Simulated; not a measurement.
**NaLuS₂, single run**

Launch command:

```bash
dft run input.yaml --threads 1 --pin off --max-ram 2560MiB --backend cpu --events-out ev --progress --plain --runs-dir out
```

Input:

```yaml
crystal:
  lattice:
    - [1.97501, 3.420817, 0.0]
    - [-1.97501, 3.420817, 0.0]
    - [0.0, -2.280541, 6.674581]
  atoms:
    - { symbol: Lu, position: [0.0, 0.0, 0.0] }
    - { symbol: S, position: [0.25716, 0.25716, 0.77148] }
    - { symbol: S, position: [0.74284, 0.74284, 0.22852] }
    - { symbol: Na, position: [0.5, 0.5, 0.5] }
  symmetry: { tolerance: 0.0003 }
kpoints:
  mp_grid: { grid: [5, 5, 5], shift: [0, 0, 0] }
magnetization:
  spin_polarized: false
scf:
  occupations: { method: fermi_dirac }
  lower_state_search: standard
hamiltonian:
  pseudopotentials: { kind: paw }
  xc: rpbe
basis:
  ecutwfc: 500
output:
  forces: true
  stress: true
  eigenvalues: true
  write_density: true
  write_potential: true
  elf: true
  volumetric_format: npy
```

Origin of the cell: a database entry, scaled a little.

The smearing width isn't typed, so it takes its default of 0.1 eV.

Output (shortened):

```
SCF iter   1: F=—  HF=-18052.149401 eV  Δρ=2.74e-3  dr2=6.36e-3
SCF iter   2: F=—  HF=-18052.148618 eV  Δρ=1.39e-3  dr2=1.71e-3
SCF iter   3: F=—  HF=-18052.149077 eV  Δρ=7.70e-4  dr2=4.77e-4
SCF iter   4: F=—  HF=-18052.148775 eV  Δρ=2.65e-4  dr2=8.24e-5
SCF iter   5: F=—  HF=-18052.148836 eV  Δρ=9.35e-5  dr2=1.13e-5
SCF iter   6: F=—  HF=-18052.148854 eV  Δρ=2.28e-5  dr2=5.23e-7
SCF iter   7: F=—  HF=-18052.148855 eV  Δρ=8.68e-6  dr2=7.74e-8
SCF iter   8: F=-18052.148855 eV  HF=-18052.148855 eV  Δρ=2.97e-6  dr2=1.07e-8
SCF 1 converged in 8 iterations: F = -18052.148855 eV  dr2 = 1.07e-8
SCF converged after 8 iterations
Free energy (F): -18052.148855 eV
Harris-Foulkes:  -18052.148855 eV  (|F-HF|=1.33e-8)
Internal energy: -18052.148854 eV  (E = F + TS)
E sigma→0 (E₀):  -18052.148855 eV
Entropy (-TS):   -0.000001 eV (-0.000 meV/atom)
Fermi energy:    8.059770 eV
--- Per-component energies (eV) ---
  E_band       = -307.206658
  E_kinetic    = 752.727587
  E_local      = -9741.753140  (includes V_loc(G=0)·N_el)
  E_nonlocal   = 745.193356
  E_hartree    = 4057.780749
  E_xc         = -454.630295
  E_vxc        = -485.717363  (∫ρ·V_xc dr)
  E_paw        = -8858.039730  (= ΣΔE_a)
  E_vpaw       = 306.782733  (= ΣTr[D̂ρ^β])
  E_aug_tail   = 0.000018  (compensation charges beyond the density's cutoff)
  E_ewald      = -4553.167586
  E_core_change = -0.259812  (= ΣΔE_core)
  E_smearing   = -0.000001  (= −TS)
  Σ components = -18052.148855   (vs F -18052.148855, Δ=0.00e0)
--- Forces (eV/Å), atoms counted from 1 ---
  atom   1  Lu    -0.000000     0.000000     0.000000
  atom   2  S      0.000000     0.000000     0.349681
  atom   3  S     -0.000000    -0.000000    -0.349681
  atom   4  Na     0.000000     0.000000     0.000000
  max |Σ_I F_I| component: 5.55e-17 eV/Å
--- Stress (GPa, compression-positive) ---
       -0.128244      -0.000000       0.000000
       -0.000000      -0.128244       0.000000
        0.000000       0.000000       0.200887
  P = ⅓ Tr σ = -0.0185 GPa (-0.185 kbar)
```

Caveats: forces of this functional can be a tenth off on datasets made under PBE; no spin-orbit coupling, though heavy elements are present.

Time: 5.7 s on 1 thread of Intel(R) Xeon(R) Platinum 8375C CPU @ 2.90GHz (Ice Lake), on a shared host, peak memory 0.46 GiB, from the program's own first density.
